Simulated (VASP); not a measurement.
A run of VASP 6.6.1 is set up as follows.

File INCAR:

```
PREC = Accurate
ENCUT = 520
EDIFF = 1E-6
ISMEAR = 0
SIGMA = 0.15
LREAL = False
LASPH = True
NELM = 100
ALGO = Fast
ISIF = 2
LWAVE = False
LCHARG = False
GGA = PS
NBANDS = 16
```

File KPOINTS:

```
regular mesh
0
Gamma
  14 14 14
```

POSCAR

```
SnSb
1.0
    0.0000000000      3.4592260000      3.4592260000
    3.4592260000      0.0000000000      3.4592260000
    3.4592260000      3.4592260000      0.0000000000
Sn Sb
1 1
Direct
    0.0000000000      0.0000000000      0.0000000000
    0.7500000000      0.7500000000      0.7500000000
```

Potentials or basis: VASP PAW PBE potentials, release 64 (Sn_d, Sb).

Command:

```console
$ cat potpaw_PBE.64/Sn_d/POTCAR potpaw_PBE.64/Sb/POTCAR > POTCAR
$ mpirun -np 1 vasp_std > vasp.out
```

Task: Predict the pressure.

Result: -1.8 GPa.

Task: Estimate the band gap on the k mesh.

Result: None (metal or under the smearing width).

Caveat: the PAW data sets were made with another functional, which shifts forces and pressure a little. The run has no spin-orbit coupling, so splittings on Sb are missing.

The PBEsol single point behind this (2 atoms in its input) took 90 s (wall time) on one MPI rank of Intel Xeon Platinum 8259CL (Skylake/Cascade Lake). The host was shared, so the time is rough.
